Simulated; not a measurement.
Crystal: TiBr2.

```
CELL_PARAMETERS angstrom
3.62900 0.00000 0.00000
-1.81450 3.14281 0.00000
0.00000 0.00000 6.49200
ATOMIC_POSITIONS crystal
Br 0.66667 0.33333 0.75000
Br 0.33333 0.66667 0.25000
Ti 0.00000 0.00000 0.00000
```

| Item | Value |
| --- | --- |
| Program | unnamed code |
| Task | single point |
| Functional | PBEsol |
| Potentials or basis | all-electron LAPW, scalar-relativistic |
| Cutoff | 241 eV (chosen from the basis error) |
| Basis error allowed | 0.001 eV/atom |
| k mesh | 8 × 8 × 4 |
| Occupations | fermi-dirac, width 0.05 eV |
| Spin | no spin polarisation |

On this cell: pressure -4.1 GPa; largest force 0.335 eV/Å; band gap on the k mesh none (metal or under the smearing width).

The same run follows on a disturbed copy (atoms moved at random, drawn with an rms of 0.05 Å):

```
Br Ti
1.0
     3.62900    0.00000    0.00000
    -1.81450    3.14281    0.00000
     0.00000    0.00000    6.49200
Br Ti
2 1
Direct
  0.68035 0.33702 0.74900
  0.32742 0.64775 0.25329
  0.00309 0.99564 0.99782
```

What does the disturbed cell give?

The energy (extrapolated to zero smearing) moves by +6.2 meV/atom; pressure -4.4 GPa; largest force 0.539 eV/Å; band gap on the k mesh none (metal or under the smearing width).

Forces on the atoms (eV/Å):
```
Br  -0.082 -0.098  0.315
Br   0.023  0.155 -0.516
Ti   0.060 -0.057  0.201
```

Stress tensor (GPa, compression positive):
```
-5.75 -0.16  0.35
-0.16 -5.03  0.85
 0.35  0.85 -2.47
```

Caveats: the cell's inner coordinates are idealised or old, which leaves forces on the atoms; semilocal functionals often make such compounds metallic where correlation or magnetic order opens a gap, which also shifts bond lengths; this functional lacks dispersion, which binds the layers, so the pressure and a relaxed spacing across them are unreliable (some runs).

Of two timed runs behind this (PBEsol single point; inputs of 3 atoms), the shorter needed 10 s of wall time and the longer 68 s, on 2 threads of Arm Neoverse V2. Launch command: `dft run input.yaml --threads 2 --pin off --max-ram 8192MiB --backend cpu --events-out ev --progress --plain --runs-dir out`. The hosts were shared, and the program was a development build.
